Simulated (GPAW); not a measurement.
Runs of GPAW 26.7.0 on NaBi. It takes space group P4/mmm (No. 123, tetragonal). Conventional cell: a = 3.405 Å, b = 3.405 Å, c = 4.867 Å, α = 90.00°, β = 90.00°, γ = 90.00°. Around Bi (site symmetry 4/mmm) lie 4 Bi at 3.41 Å and 8 Na at 3.42 Å. Around Na (site symmetry 4/mmm) lie 4 Na at 3.41 Å and 8 Bi at 3.42 Å. The cell is a database's computed one.

```tsv
task	level	potentials or basis	spin	cell	k mesh	band path	band points	spin axis theta (degrees)	spin axis phi (degrees)	soc after scf	gap on the mesh (eV)	pressure (GPa)
band structure	PW91	PAW data sets generated in the run's folder for this functional, pw	SOC, no magnetisation	as given	6 × 6 × 4	GXMGZRAZ,XR,MA	60	90	45	second variation	-	(a)
single point	PBE	GPAW PAW data sets (gpaw-data 1.2.1), pw	off	atoms moved at random, drawn with an rms of 0.05 Å	8 × 8 × 6	-	-	-	-	-	none	0.8
band structure	BLYP	PAW data sets generated in the run's folder for this functional, pw	SOC, no magnetisation	as given	6 × 6 × 4	GXMGZRAZ,XR,MA	100	0	0	second variation	-	2.6
single point	PBE	GPAW PAW data sets (gpaw-data 1.2.1), pw	off	as given	8 × 8 × 6	-	-	-	-	-	none	0.8
```

Alike in all rows: cutoff (eV) 800; smearing fermi-dirac 0.05 eV.

Fill in the values left out.

(a) 0.9.

Caveats: spin-orbit coupling was added after a scalar SCF, so levels and gaps hold it while energy, forces, pressure and moments don't (some runs); this program's spin-orbit splittings come out too wide for heavy elements (some runs); spin-orbit coupling is left out, which moves the levels of the heavy elements (some runs).

A k mesh can miss the band edges, and rows without SOC leave out spin-orbit coupling on Bi.

A gap of «none» marks a metal or a gap under the smearing width.

Wall-clock times with 2 atoms in the input: PW91 band structure, 61 s on one thread of Intel Xeon Platinum 8259CL (Skylake/Cascade Lake); BLYP band structure, 84 s on one thread of Arm Neoverse V1; PBE single point (2 runs), 50 s to 2.7 min each on one thread of Arm Neoverse V1. The times give a sense of scale, and aren't a controlled comparison. The hosts were shared with other jobs.
